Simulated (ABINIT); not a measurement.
# TaSe2 (P-3m1) in ABINIT: equation of state

How stiff is TaSe2 in PBEsol, and what volume does it want? The cell is scaled to several volumes.

Program: ABINIT 10.8.3 (patched build). These are calculated values, not measurements. Logs are shortened: lines on timing, memory, paths and dates and some standing lists are left out, and cuts for length are marked. The log counts tension as positive stress, the text compression.

## 1. The structure

The structure is trigonal, space group P-3m1 (No. 164). The conventional cell has a = 3.510 Å, b = 3.510 Å, c = 6.600 Å, α = 90.00°, β = 90.00°, γ = 120.00°. Around Ta (site symmetry -3m) lie 6 Se at 2.60 Å. Around Se (site symmetry 3m) lie 3 Ta at 2.60 Å.

The cell is a database's computed one.

## 2. Equation of state, PBEsol

File run.abi:

```
# Datasets: one volume each
ndtset 7
scalecart1 3*0.9795861087
scalecart2 3*0.9864848297
scalecart3 3*0.9932883884
scalecart4 3*1.0000000000
scalecart5 3*1.0066227096
scalecart6 3*1.0131594038
scalecart7 3*1.0196128224

# Pseudopotentials
pp_dirpath "./"
pseudos "Ta.upf, Se.upf"

# Structure
acell 6.6326508515 6.6326508516 12.4714343589
rprim
     1.0000000000     0.0000000000     0.0000000000
    -0.5000000000     0.8660254038     0.0000000000
     0.0000000000     0.0000000000     1.0000000000
ntypat 2
znucl 73 34
natom 3
typat 1 2 2
xred
     0.0000000000     0.0000000000     0.0000000000
     0.3333333333     0.6666666667     0.2466072700
     0.6666666667     0.3333333333     0.7533927300

# Plane-wave basis
ecut 43.0

# k points
kptopt 1
ngkpt 9 9 4
nshiftk 1
shiftk 0.0 0.0 0.0

# Exchange and correlation
ixc -116133

# Bands and occupations
nband 27
occopt 3
tsmear 0.00183747

# SCF cycle
nstep 100
tolvrs 1.0e-10

# Output
iomode 3
prtwf 0
prtden 0
prteig 0
prtebands 0
enunit 1
```

Potentials or basis: PseudoDojo NC SR PBEsol v0.4.1 standard.

Started as:

```console
$ mpirun --bind-to none -np 4 abinit run.abi > log 2>&1
```

run.abo:

```text
.Version 10.8.3 of ABINIT
 DATASET    1 : space group P-3 m 1 (#164); Bravais hP (primitive hexag.)
================================================================================
 Values of the parameters that define the memory need for DATASET  1.
     intxc =       0    ionmov =       0      iscf =       7    lmnmax =       8
     lnmax =       8     mgfft =      75  mpssoang =       4    mqgrid =    3607
     natom =       3  nloc_mem =       1    nspden =       1   nspinor =       1
    nsppol =       1      nsym =      12    n1xccc =    2501    ntypat =       2
    occopt =       3   xclevel =       2
       mpw =        6060          nfft =      120000          nkpt =          43
================================================================================
================================================================================
[... 61 lines left out ...]
 DATASET    7 : space group P-3 m 1 (#164); Bravais hP (primitive hexag.)
================================================================================
 Values of the parameters that define the memory need for DATASET  7.
     intxc =       0    ionmov =       0      iscf =       7    lmnmax =       8
     lnmax =       8     mgfft =      80  mpssoang =       4    mqgrid =    3754
     natom =       3  nloc_mem =       1    nspden =       1   nspinor =       1
    nsppol =       1      nsym =      12    n1xccc =    2501    ntypat =       2
    occopt =       3   xclevel =       2
       mpw =        6813          nfft =      128000          nkpt =          43
================================================================================
================================================================================

--------------------------------------------------------------------------------
------------- Echo of variables that govern the present computation ------------
--------------------------------------------------------------------------------
 -outvars: echo values of preprocessed input variables --------
            acell      6.6326508515E+00  6.6326508516E+00  1.2471434359E+01 Bohr
              amu      1.80947900E+02  7.89600000E+01
             ecut      4.30000000E+01 Hartree
           enunit           1
              ixc     -116133
           jdtset        1    2    3    4    5    6    7
         kptrlatt        9    0    0      0    9    0      0    0    4
          kptrlen1     4.88673754E+01
          kptrlen2     4.92115232E+01
          kptrlen3     4.95509237E+01
          kptrlen4     4.98857374E+01
          kptrlen5     5.02161162E+01
          kptrlen6     5.05422040E+01
          kptrlen7     5.08641375E+01
            natom           3
            nband          27
           ndtset           7
            ngfft1         40      40      75
            ngfft2         40      40      75
            ngfft3         40      40      75
            ngfft4         40      40      75
            ngfft5         40      40      80
            ngfft6         40      40      80
            ngfft7         40      40      80
             nkpt          43
            nstep         100
             nsym          12
           ntypat           2
           occopt           3
           prtden           0
        prtebands           0
           prteig           0
            prtwf           0
            rprim1     9.7958610870E-01  0.0000000000E+00  0.0000000000E+00
                      -4.8979305435E-01  8.4834645534E-01  0.0000000000E+00
                       0.0000000000E+00  0.0000000000E+00  9.7958610870E-01
            rprim2     9.8648482970E-01  0.0000000000E+00  0.0000000000E+00
                      -4.9324241485E-01  8.5432092298E-01  0.0000000000E+00
                       0.0000000000E+00  0.0000000000E+00  9.8648482970E-01
            rprim3     9.9328838840E-01  0.0000000000E+00  0.0000000000E+00
                      -4.9664419420E-01  8.6021297765E-01  0.0000000000E+00
                       0.0000000000E+00  0.0000000000E+00  9.9328838840E-01
            rprim4     1.0000000000E+00  0.0000000000E+00  0.0000000000E+00
                      -5.0000000000E-01  8.6602540380E-01  0.0000000000E+00
                       0.0000000000E+00  0.0000000000E+00  1.0000000000E+00
            rprim5     1.0066227096E+00  0.0000000000E+00  0.0000000000E+00
                      -5.0331135480E-01  8.7176083856E-01  0.0000000000E+00
                       0.0000000000E+00  0.0000000000E+00  1.0066227096E+00
            rprim6     1.0131594038E+00  0.0000000000E+00  0.0000000000E+00
                      -5.0657970190E-01  8.7742178179E-01  0.0000000000E+00
                       0.0000000000E+00  0.0000000000E+00  1.0131594038E+00
            rprim7     1.0196128224E+00  0.0000000000E+00  0.0000000000E+00
                      -5.0980641120E-01  8.8301060624E-01  0.0000000000E+00
                       0.0000000000E+00  0.0000000000E+00  1.0196128224E+00
          spgroup         164
           tolvrs      1.00000000E-10
           tsmear      1.83747000E-03 Hartree
            typat      1  2  2
           xangst1     0.0000000000E+00  0.0000000000E+00  0.0000000000E+00
                      -1.7279517538E-11  1.9850445566E+00  1.5942852615E+00
                       1.7190990136E+00  9.9252227829E-01  4.8705900906E+00
           xangst2     0.0000000000E+00  0.0000000000E+00  0.0000000000E+00
                      -1.7401170631E-11  1.9990242042E+00  1.6055129924E+00
                       1.7312057435E+00  9.9951210208E-01  4.9048911509E+00
           xangst3     0.0000000000E+00  0.0000000000E+00  0.0000000000E+00
                      -1.7521100370E-11  2.0128110137E+00  1.6165858457E+00
                       1.7431454709E+00  1.0064055069E+00  4.9387190556E+00
           xangst4     0.0000000000E+00  0.0000000000E+00  0.0000000000E+00
                      -1.7639228422E-11  2.0264115007E+00  1.6275090544E+00
                       1.7549238380E+00  1.0132057503E+00  4.9720897911E+00
           xangst5     0.0000000000E+00  0.0000000000E+00  0.0000000000E+00
                      -1.7755945875E-11  2.0398318356E+00  1.6382875742E+00
                       1.7665461890E+00  1.0199159178E+00  5.0050184979E+00
           xangst6     0.0000000000E+00  0.0000000000E+00  0.0000000000E+00
                      -1.7871251346E-11  2.0530778679E+00  1.6489261032E+00
[... 10 lines left out ...]
            xcart3     0.0000000000E+00  0.0000000000E+00  0.0000000000E+00
                      -3.3110081124E-11  3.8036615592E+00  3.0549045075E+00
                       3.2940675375E+00  1.9018307796E+00  9.3328264279E+00
            xcart4     0.0000000000E+00  0.0000000000E+00  0.0000000000E+00
                      -3.3333310790E-11  3.8293627547E+00  3.0755463802E+00
                       3.3163254257E+00  1.9146813773E+00  9.3958879787E+00
            xcart5     0.0000000000E+00  0.0000000000E+00  0.0000000000E+00
                      -3.3553874810E-11  3.8547235122E+00  3.0959148308E+00
                       3.3382884860E+00  1.9273617561E+00  9.4581142162E+00
            xcart6     0.0000000000E+00  0.0000000000E+00  0.0000000000E+00
                      -3.3771770571E-11  3.8797548855E+00  3.1160187370E+00
                       3.3599662911E+00  1.9398774427E+00  9.5195322626E+00
            xcart7     0.0000000000E+00  0.0000000000E+00  0.0000000000E+00
                      -3.3987308574E-11  3.9044673663E+00  3.1358665252E+00
                       3.3813679273E+00  1.9522336831E+00  9.5801678609E+00
             xred      0.0000000000E+00  0.0000000000E+00  0.0000000000E+00
                       3.3333333333E-01  6.6666666667E-01  2.4660727000E-01
                       6.6666666667E-01  3.3333333333E-01  7.5339273000E-01
            znucl       73.00000   34.00000

================================================================================

 chkinp: Checking input parameters for consistency, jdtset=   1.

 chkinp: Checking input parameters for consistency, jdtset=   2.
[... 37 lines left out ...]
- pspini: atom type   2  psp file is ./Se.upf
12 -116133 2 -1 1198                          pspcod,pspxc,lmax,lloc,mmax
     nproj     2     2     2     0

   3.60292692E+03                                ecore*ucvol(ha*bohr**3)
--------------------------------------------------------------------------------

================================================================================

--- !BeginCycle
iteration_state: {dtset: 1, }
solver: {iscf: 7, nstep: 100, nline: 4, wfoptalg: 0, }
tolerances: {tolvrs: 1.00E-10, }
...
[... 1113 lines left out ...]
-Cartesian components of stress tensor (GPa)         [Pressure= -7.5011E+00 GPa]
- sigma(1 1)=  8.06962126E+00  sigma(3 2)=  0.00000000E+00
- sigma(2 2)=  8.06962123E+00  sigma(3 1)=  0.00000000E+00
- sigma(3 3)=  6.36412468E+00  sigma(2 1)=  3.70780079E-09

== END DATASET(S) ==============================================================
================================================================================

 -outvars: echo values of variables after computation  --------
            acell      6.6326508515E+00  6.6326508516E+00  1.2471434359E+01 Bohr
           etotal1    -3.0738720183E+02
           etotal2    -3.0738817186E+02
           etotal3    -3.0738837067E+02
           etotal4    -3.0738787544E+02
           etotal5    -3.0738675555E+02
           etotal6    -3.0738507446E+02
           etotal7    -3.0738288905E+02
            fcart1     1.9892557349E-27  6.3805407445E-28 -1.1564823173E-18
                      -1.3261704899E-27  1.0208865191E-27  1.9352746200E-02
                      -6.6308524496E-28 -1.6589405935E-27 -1.9352746200E-02
            fcart2     2.1948271117E-28  1.2671840237E-28 -5.7824115866E-19
                      -1.7558616894E-27 -1.7740576332E-27  1.2575292502E-02
                       1.5363789782E-27  1.6473392308E-27 -1.2575292502E-02
            fcart3    -0.0000000000E+00 -5.0340176345E-28 -0.0000000000E+00
                       6.5393807321E-28 -1.6360557312E-27  6.3030134902E-03
                      -6.5393807321E-28  2.1394574947E-27 -6.3030134902E-03
            fcart4    -2.1651636495E-28 -1.2500578159E-28 -0.0000000000E+00
[... 52 lines left out ...]
           xangst3     0.0000000000E+00  0.0000000000E+00  0.0000000000E+00
                      -1.7521100370E-11  2.0128110137E+00  1.6165858457E+00
                       1.7431454709E+00  1.0064055069E+00  4.9387190556E+00
           xangst4     0.0000000000E+00  0.0000000000E+00  0.0000000000E+00
                      -1.7639228422E-11  2.0264115007E+00  1.6275090544E+00
                       1.7549238380E+00  1.0132057503E+00  4.9720897911E+00
           xangst5     0.0000000000E+00  0.0000000000E+00  0.0000000000E+00
                      -1.7755945875E-11  2.0398318356E+00  1.6382875742E+00
                       1.7665461890E+00  1.0199159178E+00  5.0050184979E+00
           xangst6     0.0000000000E+00  0.0000000000E+00  0.0000000000E+00
                      -1.7871251346E-11  2.0530778679E+00  1.6489261032E+00
                       1.7780175895E+00  1.0265389339E+00  5.0375195284E+00
           xangst7     0.0000000000E+00  0.0000000000E+00  0.0000000000E+00
                      -1.7985309145E-11  2.0661551496E+00  1.6594291004E+00
                       1.7893428476E+00  1.0330775748E+00  5.0696065052E+00
             xred      0.0000000000E+00  0.0000000000E+00  0.0000000000E+00
                       3.3333333333E-01  6.6666666667E-01  2.4660727000E-01
                       6.6666666667E-01  3.3333333333E-01  7.5339273000E-01
 Calculation completed.
```

Run time: 11 min. Hardware: 4 MPI ranks of Arm Neoverse V1, shared host; peak memory 0.64 GiB.

What came out:

```yaml
Equilibrium_volume: 22.89 Å³/atom
Bulk_modulus_at_fixed_shape_and_positions: 107 GPa
Pressure_derivative_of_the_bulk_modulus: 4.2
```

Energy against volume, from the lowest point:
```
volume (Å³/atom)  energy (meV/atom)
          22.061              10.60
          22.531               1.80
          23.000               0.00
          23.469               4.49
          23.939              14.65
          24.408              29.90
          24.878              49.72
```

Caveat: pressures at fixed basis lie under the slope of the energies; the cell was scaled at fixed shape and fractional positions, which overstates the stiffness of a crystal with free parameters, most of all of layers and chains; this functional lacks dispersion, which binds the layers, so the pressure and a relaxed spacing across them are unreliable. The run has no spin-orbit coupling, so splittings on Ta are missing.
